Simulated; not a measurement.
The system is TlBr.

```
Tl Br
1.0
     3.98000    0.00000    0.00000
     0.00000    3.98000    0.00000
     0.00000    0.00000    3.98000
Tl Br
1 1
Direct
  0.00000 0.00000 0.00000
  0.50000 0.50000 0.50000
```

Program: an electronic-structure code. Alike in all runs: potentials or basis built-in PAW; cell as given; cutoff (eV) 420.

Q: Order these runs on this cell by their pressure, lowest first.
A. level PBEsol; spin off; k mesh 7 × 7 × 7; smearing fermi-dirac 0.05 eV; points for each segment of the path 14
B. level LDA; spin SOC, no magnetisation; k mesh 5 × 5 × 5; smearing fermi-dirac 0.05 eV; points for each segment of the path 14
C. level BLYP; spin off; k mesh 7 × 7 × 7; smearing fermi-dirac 0.05 eV; points for each segment of the path 14
D. level PBE; spin off; k mesh 7 × 7 × 7; smearing gaussian 0.026 eV

A: B (-3.0 GPa), A (-1.2 GPa), D (1.2 GPa), C (3.5 GPa).

Caveats: the PAW data sets come from PBE, with cores solved anew for the run's functional, which leaves a small shift of forces and pressure (some runs).

Timing: 4 timed runs behind this (inputs of 2 atoms) took 1.5 to 13 s of wall time each, on 2 threads of Intel Xeon at 2.5 GHz (Skylake/Cascade Lake). For example: PBE single point, 1.5 s; LDA band structure with spin-orbit coupling, 13 s. This isn't a like-for-like benchmark. The hosts were shared, and the program was a development build.
